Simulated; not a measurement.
**InSb: levels along high-symmetry lines**

```yaml
crystal:
  lattice:
    - [0.00000, 3.23910, 3.23910]
    - [3.23910, 0.00000, 3.23910]
    - [3.23910, 3.23910, 0.00000]
  atoms:
    - { symbol: In, position: [0.00000, 0.00000, 0.00000] }
    - { symbol: Sb, position: [0.75000, 0.75000, 0.75000] }
```

Atom numbers follow the list: In1, Sb2.

The cell is COD entry 9008853, as deposited and not checked against the literature; nothing was relaxed.

No spin–orbit coupling, which matters for the heavy atoms here.

The calculation used DFT, r2SCAN, all-electron LAPW, scalar-relativistic.

Numerical set-up: a Γ-centred 10×10×10 k mesh, Fermi–Dirac smearing of 0.03 eV, basis error target 0.25 meV/atom, no spin polarisation.

Points in fractions of the reciprocal vectors of this cell: Γ (0, 0, 0), X (-0.5, -0.5, 0), U (-0.375, -0.375, 0.25), K (-0.375, 0, 0.375), L (0, 0, 0.5), W (-0.5, -0.25, 0.25). The path runs Γ–X–U–K–Γ–L–W–X. Energies are in eV from the top of the valence band; (×n) counts levels within 4 meV of each other, which need not be degenerate by symmetry.

(1) Metal or insulator at this level of theory?

(2) Tabulate bands 18 to 25, counted from the lowest band of the run, along the path.

## Answers

(1) An insulator or semiconductor: gap 0.25 eV, direct at Γ (so small a gap may close at points that the mesh and path miss).

(2) 
```json
{"k (1/Å)": "0.00", "point": "Γ", "band 18": "-15.04", "band 19": "-11.11", "band 20": "0.00", "band 21": "0.00", "band 22": "0.00", "band 23": "0.25", "band 24": "3.23", "band 25": "3.23"}
{"k (1/Å)": "0.19", "point": "", "band 18": "-15.04", "band 19": "-10.99", "band 20": "-1.44", "band 21": "-0.40", "band 22": "-0.40", "band 23": "1.60", "band 24": "2.88", "band 25": "3.80"}
{"k (1/Å)": "0.39", "point": "", "band 18": "-15.04", "band 19": "-10.61", "band 20": "-2.95", "band 21": "-1.13", "band 22": "-1.13", "band 23": "2.01", "band 24": "2.84", "band 25": "5.01"}
{"k (1/Å)": "0.58", "point": "", "band 18": "-15.04", "band 19": "-10.04", "band 20": "-4.36", "band 21": "-1.78", "band 22": "-1.78", "band 23": "1.61", "band 24": "2.63", "band 25": "6.45"}
{"k (1/Å)": "0.78", "point": "", "band 18": "-15.04", "band 19": "-9.38", "band 20": "-5.52", "band 21": "-2.21", "band 22": "-2.21", "band 23": "1.44", "band 24": "2.01", "band 25": "7.89"}
{"k (1/Å)": "0.97", "point": "X", "band 18": "-15.04", "band 19": "-9.02", "band 20": "-6.05", "band 21": "-2.35", "band 22": "-2.35", "band 23": "1.56", "band 24": "1.58", "band 25": "8.77"}
{"k (1/Å)": "1.04", "point": "", "band 18": "-15.04", "band 19": "-9.02", "band 20": "-6.05", "band 21": "-2.43", "band 22": "-2.34", "band 23": "1.59", "band 24": "1.71", "band 25": "8.55"}
{"k (1/Å)": "1.11", "point": "", "band 18": "-15.04", "band 19": "-9.02", "band 20": "-6.03", "band 21": "-2.62", "band 22": "-2.29", "band 23": "1.62", "band 24": "2.09", "band 25": "8.11"}
{"k (1/Å)": "1.18", "point": "", "band 18": "-15.04", "band 19": "-9.02", "band 20": "-6.00", "band 21": "-2.85", "band 22": "-2.22", "band 23": "1.69", "band 24": "2.65", "band 25": "7.63"}
{"k (1/Å)": "1.24", "point": "", "band 18": "-15.04", "band 19": "-9.03", "band 20": "-5.96", "band 21": "-3.07", "band 22": "-2.12", "band 23": "1.77", "band 24": "3.31", "band 25": "7.17"}
{"k (1/Å)": "1.31", "point": "U", "band 18": "-15.04", "band 19": "-9.06", "band 20": "-5.91", "band 21": "-3.23", "band 22": "-1.99", "band 23": "1.87", "band 24": "4.02", "band 25": "6.78"}
{"k (1/Å)": "1.43", "point": "", "band 18": "-15.04", "band 19": "-9.09", "band 20": "-5.86", "band 21": "-3.23", "band 22": "-2.07", "band 23": "2.24", "band 24": "4.38", "band 25": "5.86"}
{"k (1/Å)": "1.55", "point": "", "band 18": "-15.04", "band 19": "-9.11", "band 20": "-5.83", "band 21": "-3.15", "band 22": "-2.28", "band 23": "3.03", "band 24": "4.29", "band 25": "5.08"}
{"k (1/Å)": "1.67", "point": "", "band 18": "-15.04", "band 19": "-9.11", "band 20": "-5.83", "band 21": "-3.15", "band 22": "-2.28", "band 23": "3.03", "band 24": "4.29", "band 25": "5.08"}
{"k (1/Å)": "1.79", "point": "", "band 18": "-15.04", "band 19": "-9.09", "band 20": "-5.86", "band 21": "-3.23", "band 22": "-2.07", "band 23": "2.24", "band 24": "4.38", "band 25": "5.86"}
{"k (1/Å)": "1.91", "point": "K", "band 18": "-15.04", "band 19": "-9.06", "band 20": "-5.91", "band 21": "-3.23", "band 22": "-1.99", "band 23": "1.87", "band 24": "4.02", "band 25": "6.78"}
{"k (1/Å)": "2.11", "point": "", "band 18": "-15.05", "band 19": "-9.38", "band 20": "-5.53", "band 21": "-3.21", "band 22": "-1.49", "band 23": "2.21", "band 24": "5.07", "band 25": "5.60"}
{"k (1/Å)": "2.32", "point": "", "band 18": "-15.04", "band 19": "-9.97", "band 20": "-4.67", "band 21": "-2.55", "band 22": "-0.90", "band 23": "2.33", "band 24": "4.55", "band 25": "4.65"}
{"k (1/Å)": "2.52", "point": "", "band 18": "-15.04", "band 19": "-10.56", "band 20": "-3.33", "band 21": "-1.54", "band 22": "-0.39", "band 23": "2.01", "band 24": "3.81", "band 25": "3.82"}
{"k (1/Å)": "2.73", "point": "", "band 18": "-15.04", "band 19": "-10.97", "band 20": "-1.66", "band 21": "-0.49", "band 22": "-0.09", "band 23": "1.40", "band 24": "3.33", "band 25": "3.38"}
{"k (1/Å)": "2.94", "point": "Γ", "band 18": "-15.04", "band 19": "-11.11", "band 20": "0.00", "band 21": "0.00", "band 22": "0.00", "band 23": "0.25", "band 24": "3.23", "band 25": "3.23"}
{"k (1/Å)": "3.10", "point": "", "band 18": "-15.05", "band 19": "-11.02", "band 20": "-1.38", "band 21": "-0.14", "band 22": "-0.14", "band 23": "1.14", "band 24": "3.44", "band 25": "3.44"}
{"k (1/Å)": "3.27", "point": "", "band 18": "-15.05", "band 19": "-10.74", "band 20": "-2.92", "band 21": "-0.46", "band 22": "-0.46", "band 23": "1.28", "band 24": "3.84", "band 25": "3.84"}
{"k (1/Å)": "3.44", "point": "", "band 18": "-15.04", "band 19": "-10.32", "band 20": "-4.30", "band 21": "-0.76", "band 22": "-0.76", "band 23": "1.08", "band 24": "4.10", "band 25": "4.10"}
{"k (1/Å)": "3.61", "point": "", "band 18": "-15.04", "band 19": "-9.88", "band 20": "-5.34", "band 21": "-0.97", "band 22": "-0.97", "band 23": "0.91", "band 24": "4.13", "band 25": "4.13"}
{"k (1/Å)": "3.78", "point": "L", "band 18": "-15.04", "band 19": "-9.67", "band 20": "-5.76", "band 21": "-1.04", "band 22": "-1.04", "band 23": "0.85", "band 24": "4.12", "band 25": "4.12"}
{"k (1/Å)": "3.91", "point": "", "band 18": "-15.04", "band 19": "-9.62", "band 20": "-5.74", "band 21": "-1.58", "band 22": "-1.15", "band 23": "1.40", "band 24": "3.94", "band 25": "4.36"}
{"k (1/Å)": "4.05", "point": "", "band 18": "-15.04", "band 19": "-9.47", "band 20": "-5.71", "band 21": "-2.41", "band 22": "-1.47", "band 23": "2.22", "band 24": "3.75", "band 25": "5.08"}
{"k (1/Å)": "4.19", "point": "", "band 18": "-15.04", "band 19": "-9.27", "band 20": "-5.74", "band 21": "-2.98", "band 22": "-1.94", "band 23": "2.89", "band 24": "3.81", "band 25": "5.48"}
{"k (1/Å)": "4.32", "point": "", "band 18": "-15.04", "band 19": "-9.07", "band 20": "-5.86", "band 21": "-3.12", "band 22": "-2.45", "band 23": "3.44", "band 24": "4.14", "band 25": "4.92"}
{"k (1/Å)": "4.46", "point": "W", "band 18": "-15.04", "band 19": "-8.98", "band 20": "-5.93", "band 21": "-2.96", "band 22": "-2.82", "band 23": "3.84", "band 24": "4.26", "band 25": "4.67"}
{"k (1/Å)": "4.56", "point": "", "band 18": "-15.04", "band 19": "-8.99", "band 20": "-5.94", "band 21": "-2.91", "band 22": "-2.78", "band 23": "3.42", "band 24": "3.55", "band 25": "5.47"}
{"k (1/Å)": "4.66", "point": "", "band 18": "-15.04", "band 19": "-9.00", "band 20": "-5.98", "band 21": "-2.77", "band 22": "-2.68", "band 23": "2.74", "band 24": "2.78", "band 25": "6.49"}
{"k (1/Å)": "4.75", "point": "", "band 18": "-15.04", "band 19": "-9.01", "band 20": "-6.01", "band 21": "-2.58", "band 22": "-2.53", "band 23": "2.14", "band 24": "2.15", "band 25": "7.52"}
{"k (1/Å)": "4.85", "point": "", "band 18": "-15.04", "band 19": "-9.02", "band 20": "-6.04", "band 21": "-2.42", "band 22": "-2.40", "band 23": "1.72", "band 24": "1.73", "band 25": "8.39"}
{"k (1/Å)": "4.95", "point": "X", "band 18": "-15.04", "band 19": "-9.02", "band 20": "-6.05", "band 21": "-2.35", "band 22": "-2.35", "band 23": "1.56", "band 24": "1.58", "band 25": "8.77"}
```

The run behind this (2 atoms in its input) took 54 s of wall time on one thread of Arm Neoverse V1, with a peak memory of 0.51 GiB. Launch command: `dft run input.yaml --threads 1 --pin off --max-ram 2048MiB --backend cpu --events-out ev --progress --plain --runs-dir out`. The host was shared, and the program was a development build.
